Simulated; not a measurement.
**Notes on CaSnO3**

```yaml
crystal:
  lattice:
    - [3.85422, 0.00000, 0.00000]
    - [0.00000, 3.85422, 0.00000]
    - [0.00000, 0.00000, 3.85422]
  atoms:
    - { symbol: Sn, position: [0.00000, 0.00000, 0.00000] }
    - { symbol: O, position: [0.00000, 0.50000, 0.50000] }
    - { symbol: O, position: [0.50000, 0.00000, 0.50000] }
    - { symbol: O, position: [0.50000, 0.50000, 0.00000] }
    - { symbol: Ca, position: [0.50000, 0.50000, 0.50000] }
```

Level: r2SCAN, no spin polarisation; 500 eV; 9×9×9 Γ-centred mesh; fermi-dirac occupations (width 0.1 eV); the program, fixed geometry.

Task: Which element gives electrons and which takes them?

Result: Bader charges in e: Ca +1.43, Sn +1.66, O -1.03. In the mean Sn gives up most and O takes most.

Task: What does the stress say?

Result: The pressure is 41.6 GPa (compression positive), so with the atoms held at these fractions the cell would first expand.

Task: What do density and ELF say about some of the short contacts?

Result: O–Ca at 1.93 Å: least valence density 0.76 e/Å³ and ELF 0.19 there. Sn–O at 2.73 Å: least valence density 0.19 e/Å³ and ELF 0.17 there. Both are smooth PAW fields, read partly inside the augmentation spheres.

Task: What happens at the Fermi level?

Result: It is a metal, with about 3.9 states/eV a cell as the mean within 0.25 eV of the Fermi level, mostly O p (77 %) and Sn s (14 %).

Task: What is the formation energy?

Result: -0.32 eV an atom against the elements' usual phases (free molecules for gases, crystals otherwise, with no correction for O₂ or N₂), so it is bound against them; other compounds may still compete. Relaxing would lower it.

Origin: a database entry at a rescaled volume. Caveats: many states at the Fermi level without spin polarisation, so a magnetic state may lie lower; atoms or cell far from equilibrium.

The run behind this (5 atoms in its input) took 42 s of wall time on one thread (processor not recorded). The program was a development build.
